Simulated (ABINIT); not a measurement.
Here is an ABINIT 10.8.3 (patched build) calculation.

run.abi

```
pp_dirpath "./"
pseudos "Ir.GGA_PBE-JTH.xml, P.GGA_PBE-JTH.xml"

acell 3*1.0
rprim
     0.0000000000     5.2298170499     5.2298170499
     5.2298170499     0.0000000000     5.2298170499
     5.2298170499     5.2298170499     0.0000000000
ntypat 2
znucl 77 15
natom 3
typat 1 1 2
xcart
     4.1512500000     4.1512500000     4.1512500000
     1.3837500000     1.3837500000     1.3837500000
     0.0000000000     0.0000000000     0.0000000000 Angstrom

ecut 20.0
pawecutdg 40.0

kptopt 1
ngkpt 10 10 10
nshiftk 1
shiftk 0.0 0.0 0.0

ixc -116133

nband 22
occopt 3
tsmear 0.05 eV

nstep 100
tolvrs 1.0e-9

iomode 3
prtwf 0
prtden 0
prteig 0
prtebands 0
enunit 2
```

Potentials or basis: JTH PAW PBE v2.0.

Run with:

```sh
$ abinit run.abi > log 2>&1
```

Task: Estimate the band gap on the k mesh.

Result: None (metal or under the smearing width).

Task: Estimate the pressure.

Result: 0.3 GPa.

Caveat: the PAW data sets were made with another functional, which shifts forces and pressure a little. Spin-orbit coupling is left out, which matters for the levels of Ir.

Run time: the PBEsol single point behind this (3 atoms in its input) took 64 s of wall time on one thread of Arm Neoverse V1. The host was shared with other jobs.
